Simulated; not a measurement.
## LDA, PBE, PBEsol and r²SCAN on TlI

```
Tl I
1.0
     4.23821    0.00000    0.00000
     0.00000    4.23821    0.00000
     0.00000    0.00000    4.23821
Tl I
1 1
Direct
  0.00000 0.00000 0.00000
  0.50000 0.50000 0.50000
```

Atoms are numbered in the order listed.

Structure from Materials Project entry mp-23197 (possibly hypothetical), not relaxed further.

No spin–orbit coupling, which matters for the heavy atoms here.

One fixed cell is solved with several functionals by all-electron LAPW, scalar-relativistically. A positive pressure means that the functional wants a larger cell.

The runs use a Γ-centred 6×6×6 k mesh, Fermi–Dirac smearing of 0.01 eV, basis error target 0.5 meV/atom, no spin polarisation.

```json
{"setting": "PBE", "P (GPa)": "0.61", "gap over the k mesh and a high-symmetry path (eV)": "1.71", "lowest level at Γ above −25 eV, from the valence-band top or, without a gap, the Fermi level (eV)": "-11.64"}
{"setting": "LDA", "P (GPa)": "?", "gap over the k mesh and a high-symmetry path (eV)": "1.56", "lowest level at Γ above −25 eV, from the valence-band top or, without a gap, the Fermi level (eV)": "-11.73"}
{"setting": "PBEsol", "P (GPa)": "-1.37", "gap over the k mesh and a high-symmetry path (eV)": "?", "lowest level at Γ above −25 eV, from the valence-band top or, without a gap, the Fermi level (eV)": "-11.69"}
{"setting": "r²SCAN", "P (GPa)": "0.10", "gap over the k mesh and a high-symmetry path (eV)": "2.06", "lowest level at Γ above −25 eV, from the valence-band top or, without a gap, the Fermi level (eV)": "-11.98"}
```

(1) Give the missing entry: row "LDA", column "P (GPa)".

(2) Give the missing entry: row "PBEsol", column "gap over the k mesh and a high-symmetry path (eV)".

## Answers

(1) -2.56.

(2) 1.62.

Cost: 4 timed runs behind this (inputs of 2 atoms) needed 9.5 to 13 s of wall time each, on one thread (processor not recorded). The program was a development build.
